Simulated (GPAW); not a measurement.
# InAs (P6_3mc) in GPAW: settings compared

One crystal, InAs, is run at these levels: PBEint, PBE; tasks: relaxation of cell and atoms, single point.

Program: GPAW 26.7.0. These are calculated values, not measurements. Logs are shortened: lines on timing, memory, paths and dates and some standing lists are left out, and cuts for length are marked. The log counts tension as positive stress, the text compression.

### Step 1. The crystal as given

It takes space group P6_3mc (No. 186, hexagonal). The conventional cell has a = 4.311 Å, b = 4.311 Å, c = 7.089 Å, α = 90.00°, β = 90.00°, γ = 120.00°. In (site symmetry 3m) is surrounded by 4 As at 2.64 to 2.65 Å. As (site symmetry 3m) is surrounded by 4 In at 2.64 to 2.65 Å.

Measurements of this composition are mostly on another form, of space group No. 216.

### Step 2. Relaxation of cell and atoms, PBEint

Input file run.py:

```python
from ase.filters import FrechetCellFilter
from ase.io import read, write
from ase.optimize import FIRE
from gpaw import GPAW, PW, setup_paths

setup_paths.insert(0, '.')

atoms = read('POSCAR')

calc = GPAW(mode=PW(600),
            xc='GGA_X_PBEINT+GGA_C_PBEINT',
            kpts={'size': (5, 5, 3), 'gamma': True},
            occupations={'name': 'fermi-dirac', 'width': 0.05},
            nbands=31,
            convergence={'density': 1e-06, 'energy': 1e-06, 'eigenstates': 1e-10},
            maxiter=150,
            txt='gpaw.txt')
atoms.calc = calc
opt = FIRE(FrechetCellFilter(atoms), trajectory='relax.traj', logfile='-')
done = opt.run(fmax=0.01, steps=100)
calc.write('gs.gpw')
write('result.traj', atoms)
print('Converged:', done)
print('Cell:', atoms.cell.cellpar().round(4))
print('Volume:', round(atoms.get_volume(), 4))
print(atoms.get_scaled_positions().round(5))
```

Input file POSCAR:

```
InAs
1.0
    4.3113997005      0.0000000000      0.0000000000
   -2.1556998503      3.7337816665      0.0000000000
    0.0000000000      0.0000000000      7.0887855800
In As
2 2
Direct
    0.3333333333      0.6666666667      0.0005881400
    0.6666666667      0.3333333333      0.5005881400
    0.3333333333      0.6666666667      0.3749118600
    0.6666666667      0.3333333333      0.8749118600
```

Potentials or basis: PAW data sets generated in the run's folder for this functional, pw.

Command:

```sh
> gpaw-setup -f GGA_X_PBEINT+GGA_C_PBEINT As In
> OMP_NUM_THREADS=1 python run.py
```

gpaw.txt:

```text
__  _  _
 | _ |_)|_||  |
 |__||  | ||/\| - 26.7.0

Input parameters:
  mode=PW(ecut=600.0),
  convergence={'density': 1e-06, 'energy': 1e-06, 'eigenstates': 1e-10},
  kpts=MonkhorstPack(size=(5, 5, 3), gamma=True),
  maxiter=150,
  nbands=31,
  occupations=Occupations(name='fermi-dirac', width=0.05),
  xc=XC(name='GGA_X_PBEINT+GGA_C_PBEINT')

Diagonalizing LCAO Hamiltonian
Converting LCAO to pw mode

            As

        As  In

        In

Atoms  # Å, Bohr magnetons
|   | symbol |         x |        y |        z |    initial magnetic moments |
|---|--------|-----------|----------|----------|-----------------------------|
| 0 |     In | -0.000000 | 2.489188 | 0.004169 | ( 0.0000,  0.0000,  0.0000) |
| 1 |     In |  2.155700 | 1.244594 | 3.548562 | ( 0.0000,  0.0000,  0.0000) |
| 2 |     As | -0.000000 | 2.489188 | 2.657670 | ( 0.0000,  0.0000,  0.0000) |
| 3 |     As |  2.155700 | 1.244594 | 6.202063 | ( 0.0000,  0.0000,  0.0000) |

Unit cell  # Å
| periodic |         x |        y |        z |  lengths |     angles |
|----------|-----------|----------|----------|----------|------------|
|      yes |  4.311400 | 0.000000 | 0.000000 | 4.311400 |  90.000000 |
|      yes | -2.155700 | 3.733782 | 0.000000 | 4.311400 |  90.000000 |
|      yes |  0.000000 | 0.000000 | 7.088786 | 7.088786 | 120.000000 |

Number of symmetries: 6
Symmetry operations  # r_c * U_cc + t_c -> r_c
|   | kind |            matrix            |
|---|------|------------------------------|
| 0 |  σ   |  1, 1, 0,  0,-1, 0,  0, 0, 1 |
| 1 |  E   |  1, 0, 0,  0, 1, 0,  0, 0, 1 |
| 2 |  C3  |  0, 1, 0, -1,-1, 0,  0, 0, 1 |
| 3 |  σ   |  0,-1, 0, -1, 0, 0,  0, 0, 1 |
| 4 |  σ   | -1, 0, 0,  1, 1, 0,  0, 0, 1 |
| 5 |  C3  | -1,-1, 0,  1, 0, 0,  0, 0, 1 |

BZ-sampling:
  Number of BZ points: 75
  Number of IBZ points: 12

  Monkhorst-Pack size: [5, 5, 3]
  Monkhorst-Pack shift: [0, 0, 0]

K-points  # in reciprocal-cell coordinates
|     |                                coordinates |     weight |
|-----|--------------------------------------------|------------|
|   0 | (  0.00000000,   0.00000000,   0.00000000) | 0.01333333 |
|   1 | (  0.00000000,   0.00000000,   0.33333333) | 0.02666667 |
|   2 | (  0.20000000,   0.00000000,  -0.33333333) | 0.08000000 |
|   3 | (  0.20000000,   0.00000000,   0.00000000) | 0.08000000 |
|   4 | (  0.20000000,   0.00000000,   0.33333333) | 0.08000000 |
|   5 | (  0.40000000,  -0.20000000,   0.00000000) | 0.08000000 |
|   6 | (  0.40000000,  -0.20000000,   0.33333333) | 0.16000000 |
|   7 | (  0.40000000,   0.00000000,  -0.33333333) | 0.08000000 |
|   8 | (  0.40000000,   0.00000000,   0.00000000) | 0.08000000 |
|   9 | (  0.40000000,   0.00000000,   0.33333333) | 0.08000000 |
| ... |                                            |            |
|  11 | (  0.40000000,   0.40000000,   0.33333333) | 0.16000000 |

Plane wave coefficients: 3823
Cutoff: 600.0 eV

Spin-components: 1 (collinear spins)
Bands:           31
Projectors:      22
Spin-degeneracy: 2
Datatype:        complex128
[... 133 lines left out ...]
Fermi level: 4.536
Eigenvalues  # (at kpt = [0.000, 0.000, 0.000])
| band index |      eig [eV] | occ [0-2] |
|------------|---------------|-----------|
|          0 |        -9.848 |     2.000 |
|        ... |               |           |
|         11 |        -5.799 |     2.000 |
|         12 |        -1.164 |     2.000 |
|         13 |         3.502 |     2.000 |
|         14 |         3.502 |     2.000 |
|         15 |         4.179 |     1.998 |
|         16 |         4.428 |     1.793 |
[... 8 lines left out ...]
|         25 |        11.623 |     0.000 |
|         26 |        12.027 |     0.000 |
|        ... |               |           |
|         30 |        13.847 |     0.000 |

No gap
No difference between direct/indirect transitions

Stress tensor  # eV/Ang^3
|         x |         y |        z |
|-----------|-----------|----------|
| -0.000897 | -0.000000 | 0.000000 |
| -0.000000 | -0.000897 | 0.000000 |
|  0.000000 |  0.000000 | 0.000581 |

Forces  # eV/Ang
|        x |        y |        z |
|----------|----------|----------|
| -0.00000 |  0.00000 |  0.01733 |  # In   0
|  0.00000 |  0.00000 |  0.01733 |  # In   1
|  0.00000 |  0.00000 | -0.01733 |  # As   2
|  0.00000 | -0.00000 | -0.01733 |  # As   3

Interpolating wave functions to new cell

            As

        As  In

        In

Atoms  # Å, Bohr magnetons
|   | symbol |         x |        y |        z |    initial magnetic moments |
|---|--------|-----------|----------|----------|-----------------------------|
| 0 |     In | -0.000000 | 2.489347 | 0.004342 | ( 0.0000,  0.0000,  0.0000) |
| 1 |     In |  2.155838 | 1.244674 | 3.548588 | ( 0.0000,  0.0000,  0.0000) |
| 2 |     As | -0.000000 | 2.489347 | 2.657386 | ( 0.0000,  0.0000,  0.0000) |
| 3 |     As |  2.155838 | 1.244674 | 6.201632 | ( 0.0000,  0.0000,  0.0000) |

Unit cell  # Å
| periodic |         x |         y |         z |  lengths |     angles |
|----------|-----------|-----------|-----------|----------|------------|
|      yes |  4.311676 |  0.000000 | -0.000000 | 4.311676 |  90.000000 |
|      yes | -2.155838 |  3.734021 | -0.000000 | 4.311676 |  90.000000 |
|      yes | -0.000000 | -0.000000 |  7.088492 | 7.088492 | 120.000000 |

Number of symmetries: 6
Symmetry operations  # r_c * U_cc + t_c -> r_c
|   | kind |            matrix            |
|---|------|------------------------------|
| 0 |  σ   |  1, 1, 0,  0,-1, 0,  0, 0, 1 |
| 1 |  E   |  1, 0, 0,  0, 1, 0,  0, 0, 1 |
| 2 |  C3  |  0, 1, 0, -1,-1, 0,  0, 0, 1 |
| 3 |  σ   |  0,-1, 0, -1, 0, 0,  0, 0, 1 |
| 4 |  σ   | -1, 0, 0,  1, 1, 0,  0, 0, 1 |
| 5 |  C3  | -1,-1, 0,  1, 0, 0,  0, 0, 1 |
[... 161 lines left out ...]
Fermi level: 4.535
Eigenvalues  # (at kpt = [0.000, 0.000, 0.000])
| band index |      eig [eV] | occ [0-2] |
|------------|---------------|-----------|
|          0 |        -9.849 |     2.000 |
|        ... |               |           |
|         11 |        -5.799 |     2.000 |
|         12 |        -1.166 |     2.000 |
|         13 |         3.501 |     2.000 |
|         14 |         3.501 |     2.000 |
|         15 |         4.178 |     1.998 |
|         16 |         4.426 |     1.797 |
[... 8 lines left out ...]
|         25 |        11.621 |     0.000 |
|         26 |        12.026 |     0.000 |
|        ... |               |           |
|         30 |        13.846 |     0.000 |

No gap
No difference between direct/indirect transitions

Stress tensor  # eV/Ang^3
|         x |         y |         z |
|-----------|-----------|-----------|
| -0.000816 | -0.000000 | -0.000000 |
| -0.000000 | -0.000816 | -0.000000 |
| -0.000000 | -0.000000 |  0.000509 |

Forces  # eV/Ang
|        x |       y |        z |
|----------|---------|----------|
| -0.00000 | 0.00000 |  0.01398 |  # In   0
|  0.00000 | 0.00000 |  0.01401 |  # In   1
| -0.00000 | 0.00000 | -0.01400 |  # As   2
|  0.00000 | 0.00000 | -0.01402 |  # As   3

Interpolating wave functions to new cell

            As

        As  In

        In

Atoms  # Å, Bohr magnetons
|   | symbol |         x |        y |        z |    initial magnetic moments |
|---|--------|-----------|----------|----------|-----------------------------|
| 0 |     In | -0.000000 | 2.489652 | 0.004654 | ( 0.0000,  0.0000,  0.0000) |
| 1 |     In |  2.156102 | 1.244826 | 3.548624 | ( 0.0000,  0.0000,  0.0000) |
| 2 |     As | -0.000000 | 2.489652 | 2.656867 | ( 0.0000,  0.0000,  0.0000) |
| 3 |     As |  2.156102 | 1.244826 | 6.200837 | ( 0.0000,  0.0000,  0.0000) |

Unit cell  # Å
| periodic |         x |         y |         z |  lengths |     angles |
|----------|-----------|-----------|-----------|----------|------------|
|      yes |  4.312204 |  0.000000 |  0.000000 | 4.312204 |  90.000000 |
|      yes | -2.156102 |  3.734478 | -0.000000 | 4.312204 |  90.000000 |
|      yes |  0.000000 | -0.000000 |  7.087940 | 7.087940 | 120.000000 |

Number of symmetries: 6
Symmetry operations  # r_c * U_cc + t_c -> r_c
|   | kind |            matrix            |
|---|------|------------------------------|
| 0 |  σ   |  1, 1, 0,  0,-1, 0,  0, 0, 1 |
| 1 |  E   |  1, 0, 0,  0, 1, 0,  0, 0, 1 |
| 2 |  C3  |  0, 1, 0, -1,-1, 0,  0, 0, 1 |
| 3 |  σ   |  0,-1, 0, -1, 0, 0,  0, 0, 1 |
| 4 |  σ   | -1, 0, 0,  1, 1, 0,  0, 0, 1 |
| 5 |  C3  | -1,-1, 0,  1, 0, 0,  0, 0, 1 |

BZ-sampling:
  Number of BZ points: 75
  Number of IBZ points: 12

  Monkhorst-Pack size: [5, 5, 3]
  Monkhorst-Pack shift: [0, 0, 0]
[... 632 lines left out ...]
Eigenvalues  # (at kpt = [0.000, 0.000, 0.000])
| band index |      eig [eV] | occ [0-2] |
|------------|---------------|-----------|
|          0 |        -9.855 |     2.000 |
|        ... |               |           |
|         11 |        -5.799 |     2.000 |
|         12 |        -1.177 |     2.000 |
|         13 |         3.492 |     2.000 |
|         14 |         3.492 |     2.000 |
|         15 |         4.168 |     1.999 |
|         16 |         4.414 |     1.816 |
[... 8 lines left out ...]
|         25 |        11.609 |     0.000 |
|         26 |        12.019 |     0.000 |
|        ... |               |           |
|         30 |        13.838 |     0.000 |

No gap
No difference between direct/indirect transitions

Stress tensor  # eV/Ang^3
|         x |         y |         z |
|-----------|-----------|-----------|
| -0.000225 | -0.000000 | -0.000000 |
| -0.000000 | -0.000225 |  0.000000 |
| -0.000000 |  0.000000 |  0.000053 |

Forces  # eV/Ang
|        x |        y |        z |
|----------|----------|----------|
|  0.00000 |  0.00000 | -0.00757 |  # In   0
|  0.00000 |  0.00000 | -0.00754 |  # In   1
|  0.00000 | -0.00000 |  0.00756 |  # As   2
| -0.00000 |  0.00000 |  0.00753 |  # As   3

# Writing to gs.gpw (mode='')
```

It took 45 s on 1 thread of AMD EPYC 9B45 (Zen 5), shared host; peak memory 0.25 GiB.

What came out:

- Free energy: -16.7008 eV
- Relaxed volume: 28.55 Å³/atom
- Relaxed cell: a = 4.314 Å, b = 4.314 Å, c = 7.086 Å, α = 90.00°, β = 90.00°, γ = 120.00°
- Space group after relaxing (to 0.05 Å): P6_3mc (No. 186)
- Energy gained by relaxing: 0.0 meV/atom
- Ionic steps: 5
- Pressure after relaxing: 0.0 GPa
- Largest force after relaxing: 0.008 eV/Å
- Band gap on the k mesh: none (metal or under the smearing width)

Forces in eV/Å, atoms in the order of the input:
```
In   0.000  0.000 -0.008
In   0.000  0.000 -0.008
As   0.000  0.000  0.008
As   0.000  0.000  0.008
```

Step by step:
```
step  energy change (eV)  largest force (eV/Å)  pressure (GPa)  volume (Å³)
   1              0.0000                0.0173            0.06       114.11
   2              0.0000                0.0140            0.06       114.12
   3             -0.0001                0.0080            0.05       114.14
   4             -0.0001                0.0002            0.04       114.17
   5             -0.0001                0.0076            0.02       114.20
```

Final structure:
```
CELL_PARAMETERS angstrom
4.31385 0.00000 0.00000
-2.15692 3.73590 0.00000
0.00000 0.00000 7.08634
ATOMIC_POSITIONS crystal
In 0.33333 0.66667 0.00076
In 0.66667 0.33333 0.50076
As 0.33333 0.66667 0.37474
As 0.66667 0.33333 0.87474
```

Caveat: the real-space grid changes only in steps as the cell moves; this crystal is a semiconductor, whose small gap the functional closes, so the metal is an error of the method.

### Step 3. Single point, PBE

Input file run.py:

```python
from ase import Atoms
from ase.dft.bandgap import bandgap
from ase.io import write
from ase.units import GPa
from gpaw import GPAW, PW

atoms = Atoms(['In', 'In', 'As', 'As'],
              cell=[[4.3113997005, 0.0, 0.0],
                    [-2.1556998503, 3.7337816665, 0.0],
                    [0.0, 0.0, 7.08878558]],
              scaled_positions=[[0.3333333333, 0.6666666667, 0.00058814],
                                [0.6666666667, 0.3333333333, 0.50058814],
                                [0.3333333333, 0.6666666667, 0.37491186],
                                [0.6666666667, 0.3333333333, 0.87491186]],
              pbc=True)

calc = GPAW(mode=PW(500),
            xc='PBE',
            kpts={'size': (6, 6, 3), 'gamma': True},
            occupations={'name': 'fermi-dirac', 'width': 0.05},
            nbands=31,
            convergence={'density': 1e-05, 'energy': 1e-05},
            maxiter=80,
            txt='gpaw.txt')
atoms.calc = calc
energy = atoms.get_potential_energy()
forces = atoms.get_forces()
stress = atoms.get_stress()
calc.write('gs.gpw')
write('result.traj', atoms)
print(f'Energy: {energy:.6f} eV')
print('Forces (eV/A):')
print(forces.round(4))
print('Stress (GPa):', (stress / GPa).round(3))
print('Fermi level:', round(calc.get_fermi_level(), 4), 'eV')
print(f'Gap: {bandgap(calc)[0]:.4f} eV, direct: {bandgap(calc, direct=True)[0]:.4f} eV')
```

Potentials or basis: GPAW PAW data sets (gpaw-data 1.2.1), pw.

Command:

```sh
> OMP_NUM_THREADS=1 python run.py
```

It took 22 s on 1 thread of AMD EPYC 7B13 (Zen 3), shared host; peak memory 0.19 GiB.

It converged, with:

```
Free energy            : -15.8015 eV
Pressure               : 1.4 GPa
Largest force          : 0.016 eV/Å
Band gap on the k mesh : none (metal or under the smearing width)
```

Forces on the atoms (eV/Å):
```
In   0.000  0.000  0.016
In   0.000  0.000  0.016
As   0.000  0.000 -0.016
As   0.000  0.000 -0.016
```

Levels at points of the mesh, in eV from the Fermi level:
```csv
k point,band 14,band 15,band 16,band 17,band 18,band 19,band 20,band 21,band 22,band 23
"(0.00, 0.00, 0.00)",-1.03,-1.03,-0.35,-0.11,-0.01,-0.01,0.66,3.71,3.71,4.00
"(0.50, 0.50, 0.00)",-5.01,-3.38,-2.27,-1.91,-1.01,1.61,2.01,3.60,4.60,5.27
```

Caveat: the cutoff is short for stress and forces, so pressures can be off by a GPa or more; this crystal is a semiconductor, whose small gap the functional closes, so the metal is an error of the method.
